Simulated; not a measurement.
The system is TaSeS.

```xyz
3
Lattice="3.4333 0.0000 0.0000 -1.7167 2.9733 0.0000 0.0000 0.0000 6.3999" Properties=species:S:1:pos:R:3 pbc="T T T"
Ta    0.0000    0.0000    0.0678
Se    1.7167    0.9911    4.7610
S     0.0000    1.9822    1.5712
```

The cell comes from a database or a generator and needn't be the stable form of this composition.

- Program: an electronic-structure code
- Task: relaxation of cell and atoms
- Functional: LDA
- Potentials or basis: built-in PAW
- Cutoff: 420 eV (not typed: the program's choice for these potentials)
- k mesh: 9 × 9 × 4
- Occupations: fermi-dirac, width 0.05 eV
- Spin: no spin polarisation

At the start: volume 21.78 Å³/atom.

**Question.** Where does the relaxation end?

**Answer.** It ends after 7 steps and the volume is 19.14 Å³/atom (-12.1 %); space group P3m1 (No. 156, to 0.05 Å).

Step by step:
| step | energy change (eV) | largest force (eV/Å) | volume (Å³) |
| --- | --- | --- | --- |
| 1 | 0.0000 | 0.6258 | 65.33 |
| 2 | -0.0437 | 1.0652 | 56.78 |
| 3 | -0.1207 | 0.0524 | 58.42 |
| 4 | -0.1251 | 0.0301 | 57.06 |
| 5 | -0.1252 | 0.0214 | 57.54 |
| 6 | -0.1253 | 0.0018 | 57.41 |
| 7 | -0.1242 | 0.0018 | 57.41 |

Final structure:
```
CELL_PARAMETERS angstrom
3.34520 0.00000 0.00000
-1.67260 2.89703 0.00000
0.00000 0.00000 5.92425
ATOMIC_POSITIONS crystal
Ta 0.00000 0.00000 0.01067
Se 0.66667 0.33333 0.72531
S 0.33333 0.66667 0.26402
```

Caveat: the plane-wave basis is chosen anew once the cell has moved, so the energies of steps on either side of that aren't comparable; the PAW data sets come from PBE, with cores solved anew for the run's functional, which leaves a small shift of forces and pressure.

The LDA cell relaxation behind this (3 atoms in its input) took 26 s on 2 threads of Arm Neoverse V2, with a peak memory of 0.4 GiB. Launch command: `dft run input.yaml --threads 2 --pin off --max-ram 5632MiB --backend cpu --events-out ev --progress --plain --runs-dir out`. The host was shared, and the program was a development build.
